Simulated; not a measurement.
Crystal: Cu3N.

```xyz
4
Lattice="3.8070 0.0000 0.0000 0.0000 3.8070 0.0000 0.0000 0.0000 3.8070" Properties=species:S:1:pos:R:3 pbc="T T T"
Cu    0.0000    0.0000    1.9035
Cu    0.0000    1.9035    0.0000
Cu    1.9035    0.0000    0.0000
N     0.0000    0.0000    0.0000
```

Program: an electronic-structure code. Alike in all runs: potentials or basis built-in PAW; no spin polarisation; cell as given.

**Question.** Order these runs on this cell by their pressure, lowest first.
A. level PBEsol; k mesh 7 × 7 × 7; cutoff (eV) 420; smearing fermi-dirac 0.05 eV; points for each segment of the path 14
B. level r2SCAN0; k mesh 4 × 4 × 4; cutoff (eV) 500; smearing fermi-dirac 0.05 eV; points for each segment of the path 4
C. level PBE0; k mesh 4 × 4 × 4; cutoff (eV) 420; smearing fermi-dirac 0.05 eV; points for each segment of the path 4
D. level RPBE; k mesh 7 × 7 × 7; cutoff (eV) 420; smearing gaussian 0.05 eV
E. level LDA; k mesh 7 × 7 × 7; cutoff (eV) 420; smearing fermi-dirac 0.05 eV; points for each segment of the path 14

**Answer.** E (-8.8 GPa), A (-4.2 GPa), B (-0.6 GPa), C (1.5 GPa), D (5.7 GPa).

Caveats: the PAW data sets come from PBE, with cores solved anew for the run's functional, which leaves a small shift of forces and pressure; the thresholds are loose for stress (some runs).

Runs at the PBE level aren't shown here.

Wall-clock times with 4 atoms in the input: RPBE single point, 3 s; PBEsol band structure, 7.7 s; LDA band structure, 8.3 s; PBE0 band structure, 5.5 min; r2SCAN0 band structure, 7.3 min. They ran on 2 threads of Intel Xeon at 2.5 GHz (Skylake/Cascade Lake). Each time covers all that its run computed. The hosts were shared, and the program was a development build.
